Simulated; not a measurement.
# HfOs: computed properties

Computed with DFT PBEsol, scalar-relativistic, plane waves, PAW.

Settings: cutoff 420 eV, Γ-centred mesh 14×14×14 on the computed 2-atom cell, Gaussian smearing of 0.10 eV; no spin polarisation.

The structure is relaxed at this level of theory with its symmetry kept. Whether it is the stable form of this composition wasn't checked.

```
CELL_PARAMETERS angstrom
3.22415 0.00000 0.00000
0.00000 3.22415 0.00000
0.00000 0.00000 3.22415
ATOMIC_POSITIONS crystal
Hf 0.00000 0.00000 0.00000
Os 0.50000 0.50000 0.50000
```

```json
{
 "Space group": "Pm-3m (No. 221)",
 "Volume per atom": "16.76 Å³",
 "Formation energy from the elements' standard states (uncorrected)": "-0.648 eV/atom",
 "Kohn–Sham band gap": "none (metal)",
 "Density of states at the Fermi level": "0.30 states/eV per cell",
 "Löwdin character within 0.5 eV of the Fermi level": "Hf 5d 47 %, Os 5d 31 %, unprojected 14 %",
 "Bulk modulus": "240 GPa",
 "Its pressure derivative": "4.1",
 "Bader charges (e)": "Hf (1 in the cell) 1.53, Os (1 in the cell) -1.53"
}
```

Spin-orbit coupling is left out, which matters for the bands of heavy elements.

Time and hardware: 8 of the runs behind this (inputs of 2 atoms) took 3.2 to 36 s of wall time each (median 6.6 s), on 1 to 4 threads of Arm Neoverse V1 (where recorded). Some hosts were shared with other jobs. The program was a development build.
